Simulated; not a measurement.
BaFeO2F:

```
CELL_PARAMETERS angstrom
4.05412 0.00000 0.00000
0.00000 4.05412 0.00000
0.00000 0.00000 4.21794
ATOMIC_POSITIONS crystal
Ba 0.00000 0.00000 0.00000
Fe 0.50000 0.50000 0.50000
F 0.50000 0.50000 0.00000
O 0.00000 0.50000 0.50000
O 0.50000 0.00000 0.50000
```

The cell comes from a database or a generator and needn't be the stable form of this composition.

* Program: an electronic-structure code
* Task: single point
* Functional: PBE
* Potentials or basis: built-in PAW
* Cutoff: 420 eV (not typed: the program's choice for these potentials)
* k mesh: 7 × 7 × 6
* Occupations: fermi-dirac, width 0.05 eV
* Spin: collinear spin, ferromagnetic start
* Starting moments: [0.0, 3.0, 0.0, 0.0, 0.0] μB

On this cell: pressure -4.0 GPa; largest force under 0.003 eV/Å; net moment 4.23 μB per cell; site moments Ba +0.00; Fe +3.37; F +0.09; O +0.21 μB; band gap on the k mesh none (metal or under the smearing width).

The same run follows on a disturbed copy (atoms moved at random, drawn with an rms of 0.05 Å):

```
CELL_PARAMETERS angstrom
4.05412 0.00000 0.00000
0.00000 4.05412 0.00000
0.00000 0.00000 4.21794
ATOMIC_POSITIONS crystal
Ba 0.99083 0.99931 0.99094
Fe 0.49624 0.50105 0.49908
F 0.49566 0.48923 0.99326
O 0.99718 0.49798 0.50138
O 0.49585 0.99254 0.50964
```

Q: What changes?

A: The energy (extrapolated to zero smearing) moves by +2.4 meV/atom; pressure -3.8 GPa; largest force 0.292 eV/Å; net moment 4.23 μB per cell; site moments Ba +0.00; Fe +3.34; F +0.09; O +0.20 μB; band gap on the k mesh none (metal or under the smearing width).

Forces on the atoms (eV/Å):
```
Ba   0.082 -0.045  0.039
Fe  -0.043 -0.016 -0.010
F   -0.004  0.055  0.287
O   -0.049 -0.042 -0.102
O    0.014  0.048 -0.214
```

Stress tensor (GPa, compression positive):
```
-6.21 -0.02  0.05
-0.02 -6.10 -0.01
 0.05 -0.01  0.97
```

Caveats: a cell with one magnetic atom can't hold antiferromagnetic order, which such compounds often take; semilocal functionals often make such compounds metallic where correlation or magnetic order opens a gap, which also shifts bond lengths.

Run times: of two timed runs behind this (PBE single point; inputs of 5 atoms), the shorter took 11 s of wall time and the longer 80 s, on 2 threads of Arm Neoverse V1. Launch command: `dft run input.yaml --threads 2 --pin off --max-ram 5120MiB --backend cpu --events-out ev --progress --plain --runs-dir out`. The hosts were shared, so the times are rough. The program was a development build.
